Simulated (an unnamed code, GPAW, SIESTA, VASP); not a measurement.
# Li2Se: programs and potentials compared

```
Se Li
1.0
     0.00000    3.00250    3.00250
     3.00250    0.00000    3.00250
     3.00250    3.00250    0.00000
Se Li
1 2
Direct
  0.00000 0.00000 0.00000
  0.75000 0.75000 0.75000
  0.25000 0.25000 0.25000
```

Alike in all runs: task band structure; functional PBE; k mesh 8 × 8 × 8; occupations fermi-dirac, width 0.05 eV; no spin polarisation; no spin-orbit coupling. Pressure is positive in compression and, in plane waves, holds the error of the finite cutoff. Gaps are the smaller of the mesh's and the band path's.

```tsv
program and potentials	plane-wave cutoff (eV)	notes	band gap (eV)	pressure (GPa)
SIESTA, files PseudoDojo sr-pbe-0.4.1-standard, DZP (energy shift 0.003 Ry; two zetas on semicore shells)	-	atomic basis; 7.33 valence electrons an atom on average	3.11	0.44
GPAW, GPAW PAW data sets (gpaw-data 1.2.1)	800	2.67 valence electrons an atom on average	2.97	0.37
unnamed code, all-electron LAPW, scalar-relativistic	-	-	2.98	0.03
VASP, PBE PAW files Li, Se, 500 eV	500	2.67 valence electrons an atom on average	2.98	0.18
```

The band gap spans 2.97 (GPAW, GPAW PAW data sets (gpaw-data 1.2.1)) to 3.11 eV (SIESTA, files PseudoDojo sr-pbe-0.4.1-standard, DZP (energy shift 0.003 Ry; two zetas on semicore shells)), with all-electron results at 2.98. The pressure spans 0.03 (unnamed code, all-electron LAPW, scalar-relativistic) to 0.44 GPa (SIESTA, files PseudoDojo sr-pbe-0.4.1-standard, DZP (energy shift 0.003 Ry; two zetas on semicore shells)), with all-electron results at 0.03. Spin-orbit coupling, left out here, moves the band edges of heavy atoms. Rows in atomic bases carry the error of their basis and grid, which can be large.

Differences between rows come from potentials, basis sets and numerical settings, since the functional is the same but for its coding. Runs on potential files found faulty are left out.

How long it took:

- SIESTA: on 1 thread of an Arm Neoverse V1, started by `siesta Li2Se.fdf > Li2Se.out 2>&1`.
- GPAW: on 1 thread of an Arm Neoverse V1, started by `OMP_NUM_THREADS=1 python run.py`.
- unnamed code: 3.2 s of wall time on 2 threads of an Intel Xeon Platinum 8375C (Ice Lake), started by `dft run input.yaml --threads 2 --pin off --max-ram 6144MiB --backend cpu --events-out ev --progress --plain --runs-dir out`.
- VASP: on 1 core of an Intel Xeon Platinum 8175M (Skylake/Cascade Lake), started by `mpirun -np 1 vasp_std > vasp.out`.

Time is that of a single run on a shared host, so it is rough. A run may also have computed things that aren't shown. The unnamed code was a development build.
